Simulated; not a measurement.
**InHg, one cell by several methods**

```
CELL_PARAMETERS angstrom
1.84021 1.09290 4.41750
-1.73180 1.05718 4.38178
0.02327 -2.01840 4.36871
ATOMIC_POSITIONS crystal
In 0.50000 0.50000 0.50000
Hg 0.00000 0.00000 0.00000
```

Atom numbers follow the list: In1, Hg2.

The conventional cell has a = 3.541 Å, b = 3.572 Å, c = 4.812 Å, α = 89.44°, β = 68.70°, γ = 60.87°. Around In (atom 1) lie 6 Hg at 2.98 to 3.04 Å. Around Hg (atom 2) lie 6 In at 2.98 to 3.04 Å.

The cell is COD entry 2106113, as deposited and not checked against the literature; nothing was relaxed. The listed cell was then made from it by scaling, straining or moving an atom.

No spin–orbit coupling, which matters for the heavy atoms here.

Methods: DFT, PBEsol, PAW with the program's default frozen-core files, scalar-relativistic; DFT, PBEsol, all-electron PAW with datasets made for the crystal, scalar-relativistic; DFT, PBEsol, all-electron LAPW, scalar-relativistic.

For PAW: a Γ-centred 11×11×11 k mesh, Fermi–Dirac smearing of 0.05 eV, cutoff 420 eV, no spin polarisation; the PAW files were made with PBE, and the program remakes their frozen cores for this functional. The crystal-made all-electron datasets (AE datasets) take a cutoff of 260 eV at this cell. LAPW targets a basis error of 1 meV/atom. The runs share mesh, smearing and spin set-up. Plane-wave (PAW) pressures include the program's estimate of the Pulay term.

Stress and pressure are positive in compression.

The change that made this cell: equal xy, yz and zx engineering shear strains of +2 %.

Spin–orbit coupling is left out, which moves gradients at and beside heavy atoms by some per cent and at worst by a factor of two.

In a metal, gradients converge slowly with the k mesh: the values move by tens of per cent from one mesh to another, at times in sign, so only the comparison on one mesh counts.

```tsv
quantity	PAW	AE datasets	LAPW
pressure (GPa)	0.51	0.52	0.52
stress xx (GPa)	0.76	0.77	0.77
stress yy (GPa)	0.37	0.38	0.38
stress zz (GPa)	0.39	0.41	0.41
stress yz (GPa)	-0.25	-0.25	-0.25
stress xz (GPa)	-0.07	-0.07	-0.07
stress xy (GPa)	0.06	0.06	0.06
field gradient Vzz at In1 (10²¹ V/m²)	-6.39	-6.42	–
field gradient Vzz at Hg2 (10²¹ V/m²)	-16.02	-15.89	–
```

PAW's pressure differs from the LAPW value by about 0.01 GPa or less.

Time and hardware: 3 timed runs behind this (inputs of 2 atoms) took 34 s to 3.7 min of wall time each, on one thread of Arm Neoverse V2. Launch command: `dft run input.yaml --threads 1 --pin off --max-ram 3072MiB --backend cpu --events-out ev --progress --plain --runs-dir out`. The hosts were shared, so the times are rough. The program was a development build.
